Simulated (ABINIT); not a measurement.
# NdTe: equation of state with PBE

Crystal: NdTe.

```
CELL_PARAMETERS angstrom
0.00000 3.13100 3.13100
3.13100 0.00000 3.13100
3.13100 3.13100 0.00000
ATOMIC_POSITIONS crystal
Nd 0.00000 0.00000 0.00000
Te 0.50000 0.50000 0.50000
```

```yaml
Program: ABINIT 10.8.3 (patched build)
Task: equation of state
Functional: PBE
Potentials_or_basis: JTH PAW PBE v2.0
Cutoff: 544 eV
k_mesh: 7 × 7 × 7
Occupations: fermi-dirac, width 0.05 eV
Spin: collinear spin, ferromagnetic start
Starting_moments: "[3.0, 0.0] μB"
Fine-grid_cutoff: 1088.46 eV
Exchange_and_correlation_inside_the_PAW_spheres: full angular mesh (pawxcdev 0, this build's default; the released program takes 1)
```

```
Equilibrium volume : 33.33 Å³/atom (rough: see the caveat)
Bulk modulus       : 44 GPa (rough)
```

Energy against volume, from the lowest point:
```csv
volume (Å³/atom),energy (meV/atom)
28.852,104.76
29.466,74.32
30.080,49.78
30.694,30.57
31.308,16.18
31.921,6.13
32.535,0.00
```

It took 7.8 min on 1 thread of Arm Neoverse V1, with other jobs on the host, peak memory 0.23 GiB.

Caveat: pressures at fixed basis lie under the slope of the energies; the magnetic or orbital state may not be the lowest; the minimum lies near or beyond the end of the volumes run; without U or exact exchange the f levels are misplaced, which can close gaps and shift moments and volumes. The state reached can hang on the start; a lower one may exist.
